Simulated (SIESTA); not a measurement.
Crystal: P2Ru.

```
CELL_PARAMETERS angstrom
5.11690 0.00000 0.00000
0.00000 5.89150 0.00000
0.00000 0.00000 2.87090
ATOMIC_POSITIONS crystal
Ru 0.50000 0.50000 0.50000
Ru 0.00000 0.00000 0.00000
P 0.33830 0.87270 0.50000
P 0.66170 0.12730 0.50000
P 0.83830 0.62730 0.00000
P 0.16170 0.37270 0.00000
```

Base run:

| Property | Result |
| --- | --- |
| Program | SIESTA 5.4.2 |
| Functional | PBEsol |
| Potentials or basis | PseudoDojo 0.4 standard (PBEsol files) |
| Basis | DZP (energy shift 0.003 Ry; two zetas on semicore shells) |
| Grid cutoff | 800 Ry |
| Energy shift | 0.003 Ry |
| k mesh | 5 × 5 × 9 |
| Occupations | fermi-dirac, width 0.05 eV |
| Spin | no spin polarisation |

Its results: band gap on the k mesh 0.64 eV, indirect (least direct gap 1.00 eV); pressure 1.1 GPa; largest force 0.174 eV/Å.

Task: After a change of settings the same cell gave: band gap on the k mesh 0.64 eV, indirect (least direct gap 0.99 eV); pressure -2.1 GPa; largest force 0.156 eV/Å. Which change was it?
A. functional from PBEsol to BLYP; potentials or basis from PseudoDojo 0.4 standard (PBEsol files) to PseudoDojo 0.4 standard (PBE files)
B. functional from PBEsol to vdW-DF-cx; potentials or basis from PseudoDojo 0.4 standard (PBEsol files) to PseudoDojo 0.4 standard (PBE files)
C. functional from PBEsol to LDA; potentials or basis from PseudoDojo 0.4 standard (PBEsol files) to PseudoDojo 0.4 standard (LDA files)
D. functional from PBEsol to AM05

Result: C.

Caveats: the mesh misses the band edges, which the band path finds closer together; the basis of atomic orbitals isn't converged, which shifts pressures, moduli and gaps.

Wall-clock times with 6 atoms in the input: BLYP band structure, 7.2 min; AM05 band structure, 7.6 min; LDA band structure, 7.9 min; PBEsol band structure, 8 min; vdW-DF-cx band structure, 12 min. They ran on one thread of Intel Xeon at 2.5 GHz (Skylake/Cascade Lake). Launch command of the longest: `siesta P2Ru.fdf > P2Ru.out 2>&1`. The times give a sense of scale, and aren't a controlled comparison. The hosts were shared with other jobs, which can slow a run.
